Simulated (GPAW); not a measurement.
The system is TiC.

```
Ti C
1.0
     0.00000    2.16572    2.16572
     2.16572    0.00000    2.16572
     2.16572    2.16572    0.00000
Ti C
1 1
Direct
  0.00000 0.00000 0.00000
  0.50000 0.50000 0.50000
```

The cell is a database's computed one.

| Quantity | Value |
| --- | --- |
| Program | GPAW 26.7.0 |
| Task | relaxation of cell and atoms |
| Functional | revPBE |
| Dispersion | D4 |
| Potentials or basis | the program's PAW data sets (release 1.2.1) made for this functional |
| Cutoff | 800 eV |
| Basis | pw |
| k mesh | 11 × 11 × 11 |
| Occupations | fermi-dirac, width 0.05 eV |
| Spin | no spin polarisation |

At the start: pressure -5.3 GPa; volume 10.16 Å³/atom.

Q: How do energy, volume and symmetry change on relaxing?

A: Over 3 steps the energy falls by 2.9 meV/atom and the volume is 9.94 Å³/atom (-2.1 %); space group Fm-3m (No. 225, to 0.05 Å).

Step by step:
| step | energy change (eV) | largest force (eV/Å) | pressure (GPa) | volume (Å³) |
| --- | --- | --- | --- | --- |
| 1 | 0.0000 | 0.0000 | -5.33 | 20.32 |
| 2 | -0.0036 | 0.0000 | -3.57 | 20.17 |
| 3 | -0.0058 | 0.0000 | 0.08 | 19.88 |

Final structure:
```
Ti C
1.0
     0.00030    2.15029    2.15029
     2.15029    0.00030    2.15029
     2.15029    2.15029    0.00030
Ti C
1 1
Direct
  0.00000 0.00000 0.00000
  0.50000 0.50000 0.50000
```

Caveat: the real-space grid changes only in steps as the cell moves; pairwise dispersion overbinds metals, which lowers pressure and volume.

The revPBE+D4 cell relaxation behind this (2 atoms in its input) needed 1.7 min (wall time) on one thread of Intel Xeon Platinum 8259CL (Skylake/Cascade Lake). The host was shared, so the time is rough.
